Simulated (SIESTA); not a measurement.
InTe under changes of volume

One of the cells (29.218 Å³/atom); the others are scaled copies at fixed shape and fractional positions:

```
Te In
1.0
     0.00000    3.08000    3.08000
     3.08000    0.00000    3.08000
     3.08000    3.08000    0.00000
Te In
1 1
Direct
  0.50000 0.50000 0.50000
  0.00000 0.00000 0.00000
```

| Quantity | Value |
| --- | --- |
| Program | SIESTA 5.4.2 |
| Functional | PBEsol |
| Potentials or basis | PseudoDojo 0.4 standard (PBEsol files) |
| Basis | DZP (energy shift 0.003 Ry; two zetas on semicore shells) |
| Grid cutoff | 500 Ry |
| Energy shift | 0.003 Ry |
| k mesh | 8 × 8 × 8 |
| Occupations | fermi-dirac, width 0.05 eV |
| Spin | no spin polarisation |

```tsv
volume (Å³/atom)	energy over the lowest point (meV/atom)	pressure (GPa)
27.465	31.36	4.7
28.049	16.79	3.4
28.634	6.91	2.2
29.218	?	?
29.802	0.00	0.1
30.387	1.47	-0.8
30.971	5.90	-1.6
```

Question: What does the run at 29.218 Å³/atom give?

Answer: Energy over the lowest point 1.19 meV/atom; pressure 1.0 GPa.

Worked out: A Birch-Murnaghan fit of order 3 (a polynomial in V^(-2/3)) to the other rows has its minimum at 29.80 Å³/atom with B0 = V·E''(V) = 45 GPa and B' = 6.3. It gives 1.60 meV/atom at 29.218 Å³/atom, against the run's 1.19, and -dE/dV = 0.9 GPa, against 1.0.

Energies are extrapolated to zero smearing.

Caveats: the basis of atomic orbitals isn't converged, which shifts pressures, moduli and gaps.

Cost: 7 timed runs behind this (PBEsol single point; inputs of 2 atoms) took 39 to 41 s of wall time each (median 40 s), on one thread of Intel Xeon Platinum 8488C (Sapphire Rapids). Launch command of the longest: `siesta InTe.fdf > InTe.out 2>&1`. The hosts were shared, so the times are rough.
